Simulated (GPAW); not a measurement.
The system is Ta2O5.

```
CELL_PARAMETERS angstrom
3.67700 0.00000 0.00000
0.00000 3.89700 0.00000
0.00000 0.00000 6.21700
ATOMIC_POSITIONS crystal
Ta 0.00000 0.00000 0.00000
Ta 0.50000 0.00000 0.50000
O 0.00000 0.50000 0.00000
O 0.50000 0.00000 0.00000
O 0.50000 0.50000 0.50000
O 0.00000 0.00000 0.68100
O 0.00000 0.00000 0.31900
```

Base run:

- Program: GPAW 26.7.0
- Functional: PBEsol
- Potentials or basis: PAW data sets generated in the run's folder for this functional
- Cutoff: 800 eV
- Basis: pw
- k mesh: 7 × 7 × 5
- Occupations: fermi-dirac, width 0.05 eV
- Spin: no spin polarisation

Its results: band gap on the k mesh 0.29 eV, indirect (least direct gap 0.47 eV); pressure 3.3 GPa; largest force 0.833 eV/Å.

The run is repeated on the same cell with these changes: k mesh from 7 × 7 × 5 to 5 × 5 × 3. What comes out?

Band gap on the k mesh 0.41 eV, indirect (least direct gap 0.58 eV); pressure 3.3 GPa; largest force 0.840 eV/Å.

Caveats: spin-orbit coupling is left out, which moves the levels of the heavy elements; an odd mesh through Γ misses points on the zone boundary, where band edges often lie (some runs); the mesh misses the band edges, which the band path finds closer together (some runs).

Wall times with 7 atoms in the input: PBEsol single point, 7.5 min; PBEsol band structure, 10 min. They ran on one thread of Arm Neoverse N1. The times give a sense of scale, and aren't a controlled comparison. The hosts were shared, so the times are rough.
